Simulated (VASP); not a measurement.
# PtS (P4_2/mmc) in VASP: settings compared

Aim: see how the results for PtS move with the level of theory and the settings. Levels: PBEsol, PW91+D4, r2SCAN. Tasks: equation of state, core levels, band structure.

All numbers are computed with VASP 6.6.1; they aren't measurements. Logs are shortened: lines on timing, memory, paths and dates and some standing lists are left out, and cuts for length are marked.

## 1. The undisturbed crystal

The structure is tetragonal, space group P4_2/mmc (No. 131). Conventional cell: a = 3.494 Å, b = 3.494 Å, c = 6.116 Å, α = 90.00°, β = 90.00°, γ = 90.00°. Pt (site symmetry mmm) has 4 S at 2.32 Å as nearest neighbours. Around S (site symmetry -4m2) lie 4 Pt at 2.32 Å.

The cell comes from a database or a generator and needn't be the stable form of this composition.

## 2. Equation of state, PBEsol, 19.23 Å³/atom

Contents of INCAR:

```
SYSTEM = PtS
ADDGRID = .FALSE. ; ALGO = Normal
EDIFF = 1E-6 ; ENCUT = 450
GGA = PS ; ISIF = 2
ISMEAR = 0 ; LASPH = .TRUE.
LCHARG = .FALSE. ; LREAL = .FALSE.
LWAVE = .FALSE. ; NELM = 100
PREC = Accurate ; SIGMA = 0.5
```

Contents of KPOINTS:

```
k-points
0
G
  4 4 2
  0 0 0
```

Contents of POSCAR:

```
PtS
1.0
    3.5290626113      0.0000000000      0.0000000000
    0.0000000000      3.5290626113      0.0000000000
    0.0000000000      0.0000000000      6.1768551938
Pt S
2 2
Direct
    0.0000000000      0.5000000000      0.0000000000
    0.5000000000      0.0000000000      0.5000000000
    0.0000000000      0.0000000000      0.2500000000
    0.0000000000      0.0000000000      0.7500000000
```

Potentials or basis: VASP PAW PBE potentials, release 64 (Pt, S).

The run is started by

```sh
$ cat potpaw_PBE.64/Pt/POTCAR potpaw_PBE.64/S/POTCAR > POTCAR
$ mpirun -np 1 vasp_std > vasp.out
```

OUTCAR:

```text
SYSTEM = PtS
   EDIFF = 1E-6
   ENCUT = 450
   GGA = PS
   ISIF = 2
   ISMEAR = 0
   LASPH = .TRUE.
   LREAL = .FALSE.
   NELM = 100
   PREC = Accurate

 Found     12 irreducible k-points:

 Following reciprocal coordinates:
            Coordinates               Weight
  0.000000  0.000000  0.000000      1.000000
  0.250000  0.000000  0.000000      4.000000
  0.500000  0.000000  0.000000      2.000000
  0.250000  0.250000  0.000000      4.000000
  0.500000  0.250000  0.000000      4.000000
  0.500000  0.500000  0.000000      1.000000
   k-points           NKPTS =     12   k-points in BZ     NKDIM =     12   number of bands    NBANDS=     20
   number of dos      NEDOS =    301   number of ions     NIONS =      4
   total plane-waves  NPLWV =  27648
   dimension x,y,z NGX =    24 NGY =   24 NGZ =   48
   dimension x,y,z NGXF=    48 NGYF=   48 NGZF=   96
   ions per type =               2   2
   NGX,Y,Z   is equivalent  to a cutoff of  11.31, 11.31, 12.92 a.u.
   NGXF,Y,Z  is equivalent  to a cutoff of  22.61, 22.61, 25.84 a.u.
 SYSTEM =  PtS
   PREC   = accura    normal or accurate (medium, high low for compatibility)
   ISTART =      0    job   : 0-new  1-cont  2-samecut
   ICHARG =      2    charge: 1-file 2-atom 10-const
   ISPIN  =      1    spin polarized calculation?
   LNONCOLLINEAR =      F non collinear calculations
   LSORBIT =      F    spin-orbit coupling
   LASPH  =      T    aspherical Exc in radial PAW
   ENCUT  =  450.0 eV  33.07 Ry    5.75 a.u.   6.10  6.10 10.68*2*pi/ulx,y,z
   NELM   =    100;   NELMIN=  2; NELMDL= -5     # of ELM steps
   EDIFF  = 0.1E-05   stopping-criterion for ELM
   LREAL  =      F    real-space projection
   EDIFFG = 0.1E-04   stopping-criterion for IOM
   NSW    =      0    number of steps for IOM
   IBRION =     -1    ionic relax: 0-MD 1-quasi-New 2-CG
   NFREE  =      0    steps in history (QN), initial steepest desc. (CG)
   ISIF   =      2    stress and relaxation
   ISYM   =      2    0-nonsym 1-usesym 2-fastsym
   POTIM  = 0.5000    time-step for ionic-motion
   TEBEG  =    0.0;   TEEND  =   0.0 temperature during run
   PSTRESS=    0.0 pullay stress
   NELECT =      32.0000    total number of electrons
   NUPDOWN=      -1.0000    fix difference up-down
   EMIN   =  10.00;   EMAX   =-10.00  energy-range for DOS
   EFERMI =   0.00;   METHOD = LEGACY
   ISMEAR =     0;   SIGMA  =   0.50  broadening in eV -4-tet -1-fermi 0-gaus
   EFERMI_NEDOS =   21; number of points for ismear=-14 and -15
   IALGO  =     38    algorithm
   IMIX   =      4    mixing-type and parameters
     AMIX     =   0.40;   BMIX     =  1.00
     AMIX_MAG =   1.60;   BMIX_MAG =  1.00
  volume/ion in A,a.u.               =      19.23       129.78
  Fermi-wavevector in a.u.,A,eV,Ry     =   1.222070  2.309378 20.319692  1.493455
  Thomas-Fermi vector in A             =   2.357230
   LORBIT       =      0    0 simple, 1 ext, 2 COOP (PROOUT), +10 PAW based schemes
   GGA     = PS    functional components
   LHFCALC =     F    Hartree Fock is set to
   AEXX    =    0.0000 exact exchange contribution
   IVDW    =     0    specifies the selected vdW correction
   LEPSILON=     F    determine dielectric tensor
   LRPA    =     F    only Hartree local field effects (RPA)
 non-spin polarized calculation
 Gauss-broadening in eV      SIGMA  =   0.50
  energy-cutoff  :      450.00
  volume of cell :       76.93
 maximum number of plane-waves:      1712
   NGX = 13   NGY = 13   NGZ = 21

 number of electron      31.9999996 magnetization

 Free energy of the ion-electron system (eV)
  ---------------------------------------------------
  ext. energy  EPLUGINS =         0.00000000
  ---------------------------------------------------
  free energy    TOTEN  =       -24.31079058 eV

  energy without entropy =      -24.20659818  energy(sigma->0) =      -24.25869438

 E-fermi :   6.4455     XC(G=0): -10.8809

 val. band max:        6.4402524442   @ k =   0.5000   0.5000   0.0000
 cond. band min:       6.6796499177   @ k =   0.2500   0.0000   0.5000
 fundamental gap:      0.2393974735
 Fermi energy:         6.4454981742

 k-point     1 :       0.0000    0.0000    0.0000
  band No.  band energies     occupation
      1      -8.9534      2.00000
      2      -6.9160      2.00000
      3      -2.3674      2.00000
      4       0.1346      2.00000
      5       0.1346      2.00000
      6       2.0998      2.00000
[... 12 lines left out ...]
     19       9.4959      0.00000
     20      11.2999      0.00000

 k-point     2 :       0.2500    0.0000    0.0000
  band No.  band energies     occupation
      1      -8.5717      2.00000
      2      -7.0138      2.00000
      3      -1.8217      2.00000
      4       0.2480      2.00000
      5       0.3771      2.00000
      6       0.7851      2.00000
[... 12 lines left out ...]
     19       9.8237      0.00000
     20      10.5736      0.00000

 k-point     3 :       0.5000    0.0000    0.0000
  band No.  band energies     occupation
      1      -8.1246      2.00000
      2      -7.1123      2.00000
      3      -0.9546      2.00000
      4      -0.7574      2.00000
      5       0.3679      2.00000
      6       1.1118      2.00000
[... 12 lines left out ...]
     19       8.8297      0.00000
     20      10.9769      0.00000

 k-point     4 :       0.2500    0.2500    0.0000
  band No.  band energies     occupation
      1      -8.1717      2.00000
      2      -7.1049      2.00000
      3      -1.2413      2.00000
      4       0.0811      2.00000
      5       0.7088      2.00000
      6       0.8204      2.00000
[... 12 lines left out ...]
     19      10.2686      0.00000
     20      11.3616      0.00000

 k-point     5 :       0.5000    0.2500    0.0000
  band No.  band energies     occupation
      1      -7.6975      2.00000
      2      -7.1976      2.00000
      3      -0.6931      2.00000
      4      -0.2862      2.00000
      5       0.1988      2.00000
      6       0.7124      2.00000
[... 12 lines left out ...]
     19       9.4175      0.00000
     20      10.8486      0.00000

 k-point     6 :       0.5000    0.5000    0.0000
  band No.  band energies     occupation
      1      -7.2852      2.00000
      2      -7.1817      2.00000
      3      -0.6523      2.00000
      4      -0.6523      2.00000
      5       0.2895      2.00000
      6       0.9655      2.00000
[... 12 lines left out ...]
     19      10.2454      0.00000
     20      11.9518      0.00000

 [... further k-points ...]
[... 5 lines left out ...]
  --------------------------------------------------------------------------------------
  -------------------------------------------------------------------------------------
  Total       -2.4141579     -2.4141579     -3.6021137      0.0000000      0.0000000      0.0000000
  in kB      -50.2794015    -50.2794015    -75.0208281      0.0000000      0.0000000      0.0000000
  external PRESSURE =     -58.5265437 kB  Pullay stress =       0.0000000 kB

 VOLUME and BASIS-vectors are now :
 -----------------------------------------------------------------------------
  energy-cutoff  :      450.00
  volume of cell :       76.93
      direct lattice vectors                 reciprocal lattice vectors
     3.529062611  0.000000000  0.000000000     0.283361365  0.000000000  0.000000000
     0.000000000  3.529062611  0.000000000     0.000000000  0.283361365  0.000000000
     0.000000000  0.000000000  6.176855194     0.000000000  0.000000000  0.161894681

 POSITION                                       TOTAL-FORCE (eV/Angst)
 -----------------------------------------------------------------------------------
      0.00000      1.76453      0.00000         0.000000      0.000000     -0.000000
      1.76453      0.00000      3.08843         0.000000      0.000000     -0.000000
      0.00000      0.00000      1.54421         0.000000      0.000000      0.000000
      0.00000      0.00000      4.63264        -0.000000      0.000000     -0.000000
 -----------------------------------------------------------------------------------
    total drift:                                0.000000      0.000000     -0.000000

  FREE ENERGIE OF THE ION-ELECTRON SYSTEM (eV)
  ---------------------------------------------------
  free  energy   TOTEN  =       -24.3107905758 eV

  energy  without entropy=      -24.2065981772  energy(sigma->0) =      -24.25869438
```

OSZICAR:

```text
N       E                     dE             d eps       ncg     rms          rms(c)
DAV:   1     0.166381119118E+03    0.16638E+03   -0.14187E+04   480   0.130E+03
DAV:   2    -0.168000154485E+02   -0.18318E+03   -0.17415E+03   608   0.264E+02
DAV:   3    -0.252482639013E+02   -0.84482E+01   -0.82937E+01   556   0.576E+01
DAV:   4    -0.254173388599E+02   -0.16907E+00   -0.16861E+00   584   0.872E+00
DAV:   5    -0.254217319656E+02   -0.43931E-02   -0.43921E-02   556   0.129E+00    0.192E+01
DAV:   6    -0.244341301257E+02    0.98760E+00   -0.43265E+00   508   0.166E+01    0.101E+01
DAV:   7    -0.243364186385E+02    0.97711E-01   -0.38259E-01   504   0.541E+00    0.496E+00
DAV:   8    -0.243126552488E+02    0.23763E-01   -0.64809E-02   588   0.198E+00    0.506E-01
DAV:   9    -0.243109323192E+02    0.17229E-02   -0.59469E-03   524   0.559E-01    0.269E-01
DAV:  10    -0.243108220212E+02    0.11030E-03   -0.17245E-03   572   0.267E-01    0.749E-02
DAV:  11    -0.243107946539E+02    0.27367E-04   -0.96175E-05   560   0.614E-02    0.397E-02
DAV:  12    -0.243107913532E+02    0.33007E-05   -0.41918E-05   580   0.394E-02    0.106E-02
DAV:  13    -0.243107905758E+02    0.77742E-06   -0.18355E-06   320   0.108E-02
   1 F= -.24310791E+02 E0= -.24258694E+02  d E =-.104192E+00
```

Wall time 11 s (1 thread of Intel Xeon Platinum 8375C at 2.90GHz (Ice Lake), shared host); peak memory 0.17 GiB.

The run converged, but some of its settings lie outside the range that counts as converged, so its numbers aren't taken as properties of the crystal.

Results:

| Item | Value |
| --- | --- |
| Free energy | -24.3108 eV |
| Pressure | -5.9 GPa |
| Band gap on the k mesh | 0.30 eV, direct |

Caveat: the k mesh is coarse (spacing up to 0.51 Å⁻¹), so the values aren't converged; the PAW data sets were made with another functional, which shifts forces and pressure a little; spin-orbit coupling is left out, which moves the levels of the heavy elements.

[end of part 1 of 2]
